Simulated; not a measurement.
RbCaH3, space group Pm-3m: an equation of state with a fit, run with the DFT code, driven from Python.

`rbcah3_eos.py`
```python
"""Energy against volume for RbCaH3, with a fit."""

import argparse

import dft
import numpy as np

parser = argparse.ArgumentParser(description="Energy against volume for RbCaH3, with a fit.")
parser.add_argument("--xc", required=True, help="exchange-correlation functional")
parser.add_argument("--occupations", required=True, help="how the bands are filled")
parser.add_argument("--kmesh", type=int, nargs=3, default=[4, 4, 4], help="k-point sampling")
args = parser.parse_args()

VECTORS = np.array([
    [4.547, 0.0, 0.0],
    [0.0, 4.547, 0.0],
    [0.0, 0.0, 4.547],
])
SITES = [
    ("Rb", (0.0, 0.0, 0.0)),
    ("Ca", (0.5, 0.5, 0.5)),
    ("H", (0.0, 0.5, 0.5)),
    ("H", (0.5, 0.0, 0.5)),
    ("H", (0.5, 0.5, 0.0)),
]


def on_lattice(cell):
    crystal = dft.Crystal(lattice=dft.Lattice.of(cell))
    for symbol, position in SITES:
        crystal = crystal.atom(symbol, position)
    return crystal

# scale the volume, keep shape and fractions
volumes, energies = [], []
for scale in np.linspace(0.88, 1.12, 7):
    cell = VECTORS * scale ** (1 / 3)
    base = (
        on_lattice(cell).calculation()
        .functional(args.xc)
        .basis(18 * dft.Ha)
        .occupations(args.occupations)  # no smearing
        .kpoints(*args.kmesh)
    )
    rep = base.run(threads=1).report
    volumes.append(abs(np.linalg.det(cell)) / len(SITES))
    energies.append(rep["free_energy_ev"] / len(SITES))
    print(f"V = {volumes[-1]:8.4f} A^3/atom  F = {energies[-1]:.5f} eV/atom")

# third-order Birch-Murnaghan: a cubic in V^(-2/3)
x = np.array(volumes) ** (-2 / 3)
poly = np.polynomial.Polynomial.fit(x, energies, 3).convert()
roots = poly.deriv().roots()
x0 = min((r.real for r in roots if abs(r.imag) < 1e-9 and poly.deriv(2)(r.real) > 0), key=lambda r: abs(r - x.mean()))
v0 = x0 ** -1.5
b0 = 4 / 9 * poly.deriv(2)(x0) * v0 ** (-7 / 3) * 160.21766
b1 = 4 + 2 / 3 * x0 * poly.deriv(3)(x0) / poly.deriv(2)(x0)
print(f"V0 = {v0:.4f} A^3/atom, B0 = {b0:.1f} GPa, dB/dP = {b1:.2f}")
```

From its runs, with one value withheld:

| V (Å³/atom) | F less the lowest row shown (meV/atom) |
| --- | --- |
| 16.546 | 22.83 |
| 17.298 | 9.06 |
| 18.050 | 1.83 |
| 18.802 | 0.00 |
| 19.554 | 2.64 |
| 20.306 | 8.97 |
| 21.058 | ? |

What is the missing energy at 21.058 Å³ an atom?

A third-order Birch-Murnaghan fit, E = E0 + (9 V0 B0 / 16) [(t - 1)³ B' + (t - 1)² (6 - 4t)] with t = (V0/V)^(2/3), through the 6 rows shown gives V0 = 18.711 Å³, B0 = 24.1 GPa, B' = 3.70 and E0 = -0.03 meV. At V = 21.058 Å³, t = 0.92424, and the fit extrapolates to 18.37 meV. The run gave 18.37 meV, a miss of 0.00 meV.

The structure is a deposited one; some such entries were measured under pressure or heat, so a shift against it needn't be the functional's error alone. Hardware and time: 6.5 s on 1 thread of Intel(R) Xeon(R) Platinum 8375C CPU @ 2.90GHz (Ice Lake), with other jobs on the host, peak memory 0.4 GiB.
